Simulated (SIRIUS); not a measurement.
## Ti3AlC in SIRIUS: the effect of functional

Ti3AlC:

```xyz
5
Lattice="4.1699 0.0000 0.0000 0.0000 4.1699 0.0000 0.0000 0.0000 4.1699" Properties=species:S:1:pos:R:3 pbc="T T T"
Ti    0.0000    2.0850    2.0850
Ti    2.0850    0.0000    2.0850
Ti    2.0850    2.0850    0.0000
Al    0.0000    0.0000    0.0000
C     2.0850    2.0850    2.0850
```

The cell comes from a database or a generator and needn't be the stable form of this composition.

Alike in all runs:

- Program: SIRIUS 7.10.0
- Task: single point
- Potentials or basis: PseudoDojo 0.4.1 PBE standard (scalar relativistic)
- Cutoff: 1152 eV
- Density cutoff: 4606 eV
- k mesh: 5 × 5 × 5
- Occupations: fermi-dirac, width 0.05 eV
- Spin: no spin polarisation

Q: One run gave: pressure 2.8 GPa. Which functional did it use?
A. AM05
B. BLYP
C. PBEsol
D. PBE
E. revPBE

A: E.

```csv
functional,pressure (GPa)
LDA,-6.0
PBE,1.0
PBEsol,-3.1
RPBE,3.5
revPBE,2.8
BLYP,6.1
PW91,1.0
AM05,-3.5
SG4,-2.9
HCTH407,-3.9
BPBE,1.1
```

Caveats: the potentials were made for another functional, which shifts forces and pressure (some runs); the potentials were made for a functional far from this one (some runs).

Time and hardware: 11 timed runs behind this (inputs of 5 atoms) took 63 to 77 s of wall time each (median 69 s), on one thread of Arm Neoverse V2. For example: revPBE single point, 63 s; RPBE single point, 67 s; LDA single point, 70 s; HCTH407 single point, 77 s. Each time covers all that its run computed. The hosts were shared with other jobs, which can slow a run.
